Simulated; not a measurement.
Space group Fd-3m:1 (No. 227). a = 8.044 Å, b = 8.044 Å, c = 8.044 Å, α = 90.00°, β = 90.00°, γ = 90.00°
```
atom site symmetry x y z
  Co   16c      .-3m  0.1250  0.1250  0.1250
  Co    8b      -43m  0.0000  0.0000  0.5000
   O   32e       .3m  0.3883  0.8883  0.3883
```

Equation of state of this Co₃O₄ structure (not necessarily the ground state), with shape and atoms relaxed at each volume where symmetry leaves them free. Method: DFT r2SCAN, scalar-relativistic, plane waves, PAW.

Plane waves to 500 eV, a k mesh through Γ of 6×6×6 on the computed 14-atom cell and Gaussian smearing (0.02 eV); collinear spin.

| V (Å³/atom) | E − E(largest V) (meV/atom) | P (GPa) | gap on mesh (eV) |
| --- | --- | --- | --- |
| 8.180 | 66.55 | 39.73 | 1.15 |
| 8.459 | 8.58 | 27.20 | 1.15 |
| 8.738 | -29.28 | 16.61 | 1.16 |
| 9.017 | -50.17 | 7.63 | 1.17 |
| 9.296 | -56.65 | 0.02 | 1.18 |
| 9.575 | -50.91 | -6.43 | 1.19 |
| 9.854 | -34.83 | -11.89 | 1.20 |
| 10.225 | 0.00 | -17.90 | 1.22 |

Problem. Fit a third-order Birch–Murnaghan equation to E(V).

Solution. V0 = 9.30 Å³/atom, B0 = 233 GPa, B0' = 4.5.

The state reached may not be the lowest one. The program reads another magnetic order as possibly lower. Moments started parallel, and an antiferromagnetic order may lie lower.

The gaps are read on the mesh, which can miss the band edges, so they can be too wide.

Cost: 8 runs of about 51 core-minutes in all, on Intel Xeon Platinum 8259CL (Skylake/Cascade Lake) (shared hosts).